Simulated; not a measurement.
**Does In2GaAs3 in I-4m2 form from GaAs and InAs?**

Plane-wave DFT with scalar-relativistic PAW potentials, cutoff 500 eV, Γ-centred meshes chosen by cell and gap, Gaussian smearing with energies taken to zero width. Every cell was relaxed (cell and atoms) in a run of its own, within the symmetry of its start. Functional: r2SCAN.

The ternary relaxed to I-4m2, 6 atoms in the computed cell, a = 4.206 Å, c = 17.982 Å; sites (symmetry × multiplicity) In 2mm. × 4, Ga -4m2 × 2, As -4m2 × 2 + 2mm. × 4.

Total energies hold large constants for each element; a whole number of eV per atom of each element is taken off below, which cancels in a balanced reaction.

```csv
compound,lowest structure computed,structures tried,V (Å³/atom),gap on mesh (eV),"E (eV per formula unit, common shift removed)"
In2GaAs3,I-4m2,1,26.51,0.20,-0.9896
GaAs,F-43m,3,22.74,0.96,-0.7544
InAs,F-43m,4,28.47,0.09,-0.1789
```

Problem. Balance the reaction and work out its energy at 0 K.

Solution. The balance is GaAs + 2 InAs → In2GaAs3. ΔE = 0.123 eV per formula unit, 20 meV/atom, and the volume changes by -0.2 %. This form of the ternary lies above these binaries, so at 0 K it is at best metastable, by at least this much: a few tens of meV per atom are within reach of entropy at synthesis temperatures (k_BT is 86 meV at 1000 K), though mixing entropy favours a disordered solid solution, not this ordered cell. Against the elements it is bound by 0.39 eV/atom, 19 times the size of this reaction energy: the binaries together are bound more strongly still, and stability is decided by the small difference. A lower form of a binary that wasn't tried would raise the value, and a lower form of the ternary would lower it.

Timing: 6 timed runs behind this needed 3.3 s to 3.4 min of wall time each (median 47 s), on 1 to 8 threads of various AMD EPYC and Intel Xeon processors (where recorded). Launch command of the longest: `dft run input.yaml --threads 1 --pin off --max-ram 2560MiB --backend cpu --events-out ev --progress --plain --runs-dir out`. Some hosts were shared, and the program was a development build.
